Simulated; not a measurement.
A plane-wave DFT run (scalar-relativistic PAW potentials unless the input names others): input and command.

```yaml
crystal:
  lattice:
    - [-3.6685057108, 0.0, 0.0]
    - [-1.8342528554, -3.1770191394, 0.0]
    - [-0.3668505711, 0.0, 11.6526800492]
  atoms:
    - { symbol: Sn, position: [0.3269802968, 0.3333333333, 0.0635303655] }
    - { symbol: Sn, position: [0.6103136301, 0.6666666667, 0.5635303655] }
    - { symbol: S, position: [0.6476336255, 0.6666666667, 0.190330412] }
    - { symbol: S, position: [0.2643002921, 0.3333333333, 0.690330412] }
    - { symbol: S, position: [-0.0436491223, 0.0, 0.4364912226] }
    - { symbol: S, position: [-0.0936491223, 1.0, 0.9364912226] }
basis:
  ecutwfc: 420
kpoints:
  mp_grid: { grid: [8, 8, 3] }
hamiltonian:
  xc: pbe
  dispersion: d3bj
scf:
  occupations: { method: fermi_dirac, width: 0.3 }
  n_extra_bands: 0
  max_iter: 60
output:
  forces: true
  eigenvalues: true
  stress: true
```

```bash
dft run input.yaml --threads 2 --pin off --max-ram 5120MiB --backend cpu --events-out ev --progress --plain --runs-dir out
```

**Question.** What is wrong with this input?

**Answer.** The program refuses it, because of too few bands (scf.n_extra_bands: not typed → 0). Also changed, but not at fault: scf.occupations: {"method": "gaussian", "width": 0.05} → {"method": "fermi_dirac", "width": 0.3}. With the sound run's settings it is accepted.

Abridged log:
```
Error: inconsistent input (scf.n_extra_bands, scf.occupations.method): n_bands = 26 leaves no empty band above the 26 bands per channel that the deck's 52 electrons occupy, and the occupations search for the Fermi level (a smearing at a finite width, or tetrahedra): a level found among occupied bands alone can fill a metal as an insulator; raise scf.n_extra_bands until at least 27 bands are solved (omitted, it auto-derives to 36) (see scf.n_extra_bands in the input reference)
```